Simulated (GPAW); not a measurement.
Runs of GPAW 26.7.0 on C. It takes space group P6_3/mmc (No. 194, hexagonal). Conventional cell: a = 2.522 Å, b = 2.522 Å, c = 8.237 Å, α = 90.00°, β = 90.00°, γ = 120.00°. Around C (site symmetry 3m) lie 4 C at 1.54 Å. C (site symmetry 3m) has 4 C at 1.54 Å as nearest neighbours. This is a hexagonal form of diamond, not graphite.

| task | level | potentials or basis | cell | data set | optimizer | fmax | max steps | band path | gap on the mesh (eV) | pressure (GPa) | relaxed volume (Å³/atom) | largest force (eV/Å) |
| --- | --- | --- | --- | --- | --- | --- | --- | --- | --- | --- | --- | --- |
| relaxation of cell and atoms | revPBE+D3(BJ) | the program's PAW data sets (release 1.2.1) made for this functional, pw | relaxed | - | LBFGS | 0.05 eV/Å | 60 | - | 4.57 | 0.2 | 5.61 | 0.01 |
| band structure | LDA | PAW data sets generated in the run's folder for this functional, pw | as given | - | - | - | - | GMKGALHA,LM,KH | 4.38 | -12.9 | - | 0.33 |
| relaxation of cell and atoms | RPBE+D4 | the program's PAW data sets (release 1.2.1) made for this functional, pw | relaxed | - | BFGS | 0.01 eV/Å | 60 | - | 4.58 | 0.2 | 5.59 | 0.01 |
| band structure | TASK | GPAW PAW data sets (gpaw-data 1.2.1), pw | as given | - | - | - | - | GMKGALHA,LM,KH | (a) | (b) | - | 0.40 |
| band structure | PBEint | PAW data sets generated in the run's folder for this functional, pw | as given | - | - | - | - | GMKGALHA,LM,KH | 4.24 | -1.8 | - | 0.33 |
| relaxation of cell and atoms | r2SCAN+D3(BJ) | GPAW PAW data sets (gpaw-data 1.2.1), pw | relaxed | - | LBFGS | 0.02 eV/Å | 100 | - | 4.82 | 0.2 | 5.60 | 0.01 |

Alike in all rows: no spin polarisation; k mesh 7 × 7 × 2; cutoff (eV) 800; smearing fermi-dirac 0.05 eV; the mesh is coarse, so values aren't converged.

Fill in the values left out.

(a) 4.67; (b) 13.9.

Caveats: the real-space grid changes only in steps as the cell moves (some runs); an odd mesh through Γ misses points on the zone boundary, where band edges often lie (some runs); the PAW data sets were made with another functional, which shifts forces and pressure a little (some runs).

Runs at the PBE level aren't shown here.

Wall-clock times with 8 atoms in the input: PBEint band structure, 1.8 min; revPBE+D3(BJ) cell relaxation, 2.6 min; LDA band structure, 2.6 min; RPBE+D4 cell relaxation, 4 min; TASK band structure, 4.7 min; r2SCAN+D3(BJ) cell relaxation, 11 min. They ran on one thread of Arm Neoverse V1. The times give a sense of scale, and aren't a controlled comparison. The hosts were shared with other jobs, which can slow a run.
